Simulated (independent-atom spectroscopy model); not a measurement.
CoSiCu₂S₄: electron backscattering and penetration

Material: CoSiCu₂S₄, density 3.977 g/cm³ (from a cell in the Crystallography Open Database). Simulated by single-scattering Monte Carlo in a thick homogeneous target (6000 tracks per energy, so values carry statistical noise): Dirac partial-wave elastic cross sections of free atoms and continuous slowing down by the Joy-Luo formula, without straggling or secondary electrons. Tracks are followed down to 3 % of the beam energy or 100 eV, whichever is larger.

Beam tilt 0° from the normal.

```tsv
beam (keV)	backscatter coefficient	mean exit energy / beam energy	depth holding 99 % of tracks (nm)	median deposition depth (nm)	radius holding 90 % of exits (nm)
15	0.25	0.66	1300	450	810
20	0.24	0.66	2200	740	1300
25	0.24	0.66	3200	1100	1900
```

Run: 1.5 s of CPU time on 1 thread of Intel(R) Xeon(R) Processor @ 2.60GHz (shared host), peak memory 0.87 GiB.
